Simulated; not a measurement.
What does the program print for the nuclei with this input?

The cell is a Materials Project structure (computed, not necessarily an observed phase), taken as it stands.

```yaml
crystal:
  lattice:
    - [-3.560033, 5.089536, 3.552708]
    - [3.560033, -5.089536, 3.552708]
    - [3.560033, 5.089536, -3.552708]
  atoms:
    - { symbol: Li, position: [0.8855725, 0.741545, 0.6440275] }
    - { symbol: Li, position: [0.0975175, 0.241545, 0.3559725] }
    - { symbol: Li, position: [0.1147525, 0.744502, 0.8702505] }
    - { symbol: Li, position: [0.6153895, 0.747557, 0.3678325] }
    - { symbol: Li, position: [0.6453835, 0.766762, 0.8897775] }
    - { symbol: Li, position: [0.1157245, 0.720666, 0.3761455] }
    - { symbol: Li, position: [0.1157245, 0.239579, 0.8950585] }
    - { symbol: Li, position: [0.6453835, 0.255606, 0.3786215] }
    - { symbol: Li, position: [0.8742515, 0.244502, 0.1297495] }
    - { symbol: Li, position: [0.3797245, 0.247557, 0.6321675] }
    - { symbol: Li, position: [0.3445205, 0.220666, 0.1049415] }
    - { symbol: Li, position: [0.8769845, 0.266762, 0.6213785] }
    - { symbol: Li, position: [0.8769845, 0.755606, 0.1102225] }
    - { symbol: Li, position: [0.3445205, 0.739579, 0.6238545] }
    - { symbol: Li, position: [0.9969935, 0.990978, 0.5060155] }
    - { symbol: Li, position: [0.4849625, 0.490978, 0.4939845] }
    - { symbol: H, position: [0.6863885, 0.385212, 0.8011765] }
    - { symbol: H, position: [0.4014035, 0.105435, 0.7959685] }
    - { symbol: H, position: [0.6993715, 0.085536, 0.7859375] }
    - { symbol: H, position: [0.6993715, 0.413434, 0.1138355] }
    - { symbol: H, position: [0.3094665, 0.605435, 0.2040315] }
    - { symbol: H, position: [0.5840355, 0.885212, 0.1988235] }
    - { symbol: H, position: [0.2995985, 0.913434, 0.2140625] }
    - { symbol: H, position: [0.2995985, 0.585536, 0.8861645] }
    - { symbol: "N", position: [0.7476325, 0.504655, 0.7429775] }
    - { symbol: "N", position: [0.2237165, 0.9847815, 0.738935] }
    - { symbol: "N", position: [0.7580215, 0.966494, 0.7285625] }
    - { symbol: "N", position: [0.7580215, 0.529459, 0.2915275] }
    - { symbol: "N", position: [0.2458465, 0.4847815, 0.261065] }
    - { symbol: "N", position: [0.7616775, 0.004655, 0.2570225] }
    - { symbol: "N", position: [0.2379315, 0.029459, 0.2714375] }
    - { symbol: "N", position: [0.2379315, 0.466494, 0.7084725] }
kpoints:
  mp_grid: { grid: [6, 6, 6] }
scf:
  occupations: { method: fermi_dirac, width: 0.02 }
hamiltonian:
  xc: r2scan
  pseudopotentials: { kind: paw }
output:
  forces: true
  stress: true
  populations: true
  efg:
    quadrupole_moments_barn: { Li: -0.0401, H: 0.00285783, "N": 0.02044 }
    contact_densities: true
```

```sh
dft run input.yaml --threads 1 --pin off --max-ram 2560MiB --backend cpu --events-out ev --progress --plain --runs-dir out
```

Of the output, the block on the nuclei alone is shown; the set-up, the SCF iterations, energies, forces and stress are cut. One atom of each set with nearly equal values is shown.

```
--- PAW observables at the nuclei: V_zz in 10²¹ V/m², potentials from the cell's mean, atoms counted from 1 ---
  atom   1  Li V_zz =    +0.020503   η = 0.6868   by run symmetry: allowed   C_q = -0.0199 MHz
            electrostatic potential = -166.173383 V   contact ρ = 94.211321 e/Å³
  atom   3  Li V_zz =    -0.100440   η = 0.5824   by run symmetry: allowed   C_q = +0.0974 MHz
            electrostatic potential = -165.816052 V   contact ρ = 94.182196 e/Å³
  atom   4  Li V_zz =    -0.082369   η = 0.6004   by run symmetry: allowed   C_q = +0.0799 MHz
            electrostatic potential = -166.390566 V   contact ρ = 94.268798 e/Å³
  atom   5  Li V_zz =    +0.144198   η = 0.6799   by run symmetry: allowed   C_q = -0.1398 MHz
            electrostatic potential = -166.228392 V   contact ρ = 94.235279 e/Å³
  atom   6  Li V_zz =    +0.147003   η = 0.5872   by run symmetry: allowed   C_q = -0.1425 MHz
            electrostatic potential = -166.204836 V   contact ρ = 94.239704 e/Å³
  atom  15  Li V_zz =    +0.124504   η = 0.0970   by run symmetry: allowed   C_q = -0.1207 MHz
            electrostatic potential = -165.041484 V   contact ρ = 94.114263 e/Å³
  atom  17  H  V_zz =    +3.642709   η = 0.0259   by run symmetry: allowed   C_q = +0.2517 MHz
            electrostatic potential = -36.514625 V   contact ρ = 3.138004 e/Å³
  atom  18  H  V_zz =    +3.625453   η = 0.0327   by run symmetry: allowed   C_q = +0.2505 MHz
            electrostatic potential = -36.483239 V   contact ρ = 3.141630 e/Å³
  atom  19  H  V_zz =    +3.656061   η = 0.0141   by run symmetry: allowed   C_q = +0.2526 MHz
            electrostatic potential = -36.704646 V   contact ρ = 3.117754 e/Å³
  atom  25  N  V_zz =    +6.907023   η = 0.1329   by run symmetry: allowed   C_q = +3.4137 MHz
            electrostatic potential = -509.976982 V   contact ρ = 1409.836388 e/Å³
  atom  26  N  V_zz =    +6.963428   η = 0.1396   by run symmetry: allowed   C_q = +3.4416 MHz
            electrostatic potential = -509.945829 V   contact ρ = 1409.830147 e/Å³
  atom  27  N  V_zz =    +6.615974   η = 0.1093   by run symmetry: allowed   C_q = +3.2699 MHz
            electrostatic potential = -509.947571 V   contact ρ = 1410.099980 e/Å³
```

Hardware: 1 thread of Arm Neoverse V2 (aarch64; 24 cores open to the job, memory cap 2.5 GiB, no GPU), a shared host with a load of 0.3 a core. Wall time 4.2 min, CPU time 4.2 min, peak memory 1.5 GiB.

The largest force is 0.3 eV/Å, so the atoms aren't at the calculated equilibrium and relaxing them would move these values. With these PAW files V_zz is typically within 2 to 3 % of all-electron values, but misses above 10 % occur on Li.
